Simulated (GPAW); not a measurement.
The system is MgCdS2.

```
CELL_PARAMETERS angstrom
3.80768 0.00000 0.00000
0.00000 3.80768 0.00000
0.00000 0.00000 5.38570
ATOMIC_POSITIONS crystal
Cd 0.00000 0.00000 0.00000
S 0.50000 0.50000 0.00000
S 0.00000 0.00000 0.50000
Mg 0.50000 0.50000 0.50000
```

The cell comes from a database or a generator and needn't be the stable form of this composition.

```yaml
Program: GPAW 26.7.0
Task: relaxation of cell and atoms
Functional: PBEsol
Dispersion: D4
Potentials_or_basis: PAW data sets generated in the run's folder for this functional
Cutoff: 800 eV
Basis: pw
k_mesh: 5 × 5 × 4
Occupations: fermi-dirac, width 0.05 eV
Spin: no spin polarisation
```

At the start: pressure -4.7 GPa; volume 19.52 Å³/atom.

Problem. How do energy, volume and symmetry change on relaxing?

Solution. Over 4 steps the energy falls by 18.2 meV/atom and the volume is 18.34 Å³/atom (-6.1 %); space group P4/mmm (No. 123, to 0.05 Å).

Step by step:
| step | energy change (eV) | largest force (eV/Å) | pressure (GPa) | volume (Å³) |
| --- | --- | --- | --- | --- |
| 1 | 0.0000 | 0.0000 | -4.71 | 78.08 |
| 2 | -0.0133 | 0.0000 | -4.31 | 77.61 |
| 3 | -0.0725 | 0.0000 | 0.41 | 72.99 |
| 4 | -0.0730 | 0.0000 | -0.03 | 73.36 |

Final structure:
```xyz
4
Lattice="3.7300 0.0000 0.0000 0.0000 3.7300 0.0000 0.0000 0.0000 5.2727" Properties=species:S:1:pos:R:3 pbc="T T T"
Cd    0.0000    0.0000    0.0000
S     1.8650    1.8650    0.0000
S     0.0000    0.0000    2.6363
Mg    1.8650    1.8650    2.6363
```

Caveat: the real-space grid changes only in steps as the cell moves.

The PBEsol+D4 cell relaxation behind this (4 atoms in its input) took 2.3 min on one thread of Arm Neoverse V1. The host was shared with other jobs, which can slow a run.
